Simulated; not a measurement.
MgZn2P2O8: Mg-25 NMR of the central transition

Cell: a Materials Project structure (computed, not necessarily an observed phase).

Space group P2_1/c (No. 14); a = 5.1342, b = 8.4071, c = 8.8388 Å, β = 120.06°.

```csv
site,Wyckoff,site symmetry,x,y,z
Mg,2a,-1,0.0000,0.0000,0.0000
Zn,4e,1,0.0361,0.3617,0.1203
P,4e,1,0.3372,0.6918,0.3009
O11,4e,1,0.6824,0.6999,0.3799
O15,4e,1,0.1820,0.8591,0.2428
O19,4e,1,0.2066,0.5791,0.1384
O23,4e,1,0.2584,0.6281,0.4362
```

One atom of each set is listed.

Method: Kohn–Sham DFT, LDA, plane waves and PAW, scalar-relativistic, 420 eV cutoff, Γ-centred 5×3×3 k-points, Fermi–Dirac smearing 0.02 eV.

Mg-25 has I = 5/2 and Q = 199.4 mb (Pyykkö 2018); at 7.05 T its Larmor frequency is ν₀ = 18.4 MHz. Only the quadrupole interaction is simulated: positions count from each site's isotropic chemical shift, and shift anisotropy, dipolar and J coupling are left out.

Q: What does the Mg-25 spectrum (static powder) show for each site?

A: 

```tsv
site	first shell	C_Q (MHz)	η	P_Q (MHz)	δ_QIS (ppm)	breadth (kHz)
Mg	6 O at 2.00–2.21 Å	-9.66	0.21	9.73	-1679	188
```

δ_QIS = −(ν_Q²/30ν₀²)[I(I+1) − 3/4](1 + η²/3) × 10⁶ ppm with ν_Q = 3|C_Q|/[2I(2I−1)]; it falls as 1/B₀² in ppm, and the breadth as 1/B₀ in kHz.

At this cell the LDA pressure is -9 GPa, so with LDA the cell would shrink if it were relaxed. The largest force is 0.5 eV/Å, so the atoms aren't at the calculated equilibrium and relaxing them would move these values.

The run behind this (26 atoms in its input) took 85 s of wall time on one thread of Arm Neoverse V1. Launch command: `dft run input.yaml --threads 1 --pin off --max-ram 2560MiB --backend cpu --events-out ev --progress --plain --runs-dir out`. The host was shared with other jobs. The program was a development build.
